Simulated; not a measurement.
# ZrIr: the crystal squeezed far

One table from this session's results is given with a row withheld; the runs are named, their logs left out.

Computed with an electronic-structure code (DFT PBE, with the methods named in each step, unless a step's input says otherwise).

2 further runs of the same task are left out: 2 that didn't finish.

**The starting structure**

It takes space group Pm-3m (No. 221, cubic). Conventional cell: a = 3.317 Å, b = 3.317 Å, c = 3.317 Å, α = 90.00°, β = 90.00°, γ = 90.00°. Zr (site symmetry m-3m) has 8 Ir at 2.87 Å as nearest neighbours. Ir (site symmetry m-3m) has 8 Zr at 2.87 Å as nearest neighbours.

Structure file:

```
Zr Ir
1.0
     3.31733    0.00000    0.00000
     0.00000    3.31733    0.00000
     0.00000    0.00000    3.31733
Zr Ir
1 1
Direct
  0.50000 0.50000 0.50000
  0.00000 0.00000 0.00000
```

Whether this phase is the stable one at these pressures isn't tested.

Atoms are numbered in the order of the input: Zr1, Ir2.

The first run:

The input, input.yaml:

```yaml
crystal:
  lattice:
    - [3.31733, 0.0, 0.0]
    - [0.0, 3.31733, 0.0]
    - [0.0, 0.0, 3.31733]
  atoms:
    - { symbol: Zr, position: [0.5, 0.5, 0.5] }
    - { symbol: Ir, position: [0.0, 0.0, 0.0] }
kpoints:
  mp_grid: { grid: [11, 11, 11] }
  band_path:
    path:
      - [0.0, 0.0, 0.0]
      - [0.0, 0.5, 0.0]
      - [0.5, 0.5, 0.0]
      - [0.0, 0.0, 0.0]
      - [0.5, 0.5, 0.5]
      - [0.0, 0.5, 0.0]
      - [0.5, 0.5, 0.5]
      - [0.5, 0.5, 0.0]
    npoints: 14
scf:
  occupations: { method: fermi_dirac, width: 0.05 }
hamiltonian:
  xc: pbe
  pseudopotentials: { kind: all_electron, lapw: { basis_error: 0.001 } }
output:
  forces: true
  stress: true
  eigenvalues: true
  populations: true
```

Started as:

```
$ dft run input.yaml --threads 1 --pin off --max-ram 2048MiB --backend cpu --events-out ev --progress --plain --runs-dir out
```

Steps of the session up to this table: The reference volume, LAPW; Volume scaled by 1, crystal datasets; Volume scaled by 0.8, LAPW; Volume scaled by 0.7, LAPW; Volume scaled by 0.6, LAPW; Volume scaled by 0.6, crystal datasets.

One of the session's tables, all rows but one given; the rest of the session is left out.

| method | volume over the first | volume (Å³/atom) | pressure (GPa) |
| --- | --- | --- | --- |
| LAPW | 1 | 18.253 | -1.67 |
| LAPW | 0.8 | 14.602 | 62.99 |
| LAPW | 0.7 | 12.777 | 135.15 |
| LAPW | 0.6 | 10.952 | 266.79 |
| PAW | 1 | 18.253 | -1.66 |
| PAW | 0.8 | 14.602 | 63.06 |
| PAW | 0.7 | ? | ? |
| PAW | 0.6 | 10.952 | 267.29 |
| crystal datasets | 1 | 18.253 | -1.66 |
| crystal datasets | 0.6 | 10.952 | 266.80 |

**Question.** Estimate the row for PAW, 0.7.

As computed: volume (Å³/atom): 12.777; pressure (GPa): 135.33.

Caveats from the session: Rows by PAW come from runs of the same series that aren't printed here. Warnings in the runs' records: gradients without spin orbit, stress scf threshold loose, crystal datasets made.

Timing: 14 timed runs behind this (inputs of 2 atoms) needed 0.98 to 21 s of wall time each (median 3.2 s), on one thread of AMD EPYC 9R14 (Zen 4). The hosts were shared, so the times are rough. The program was a development build.
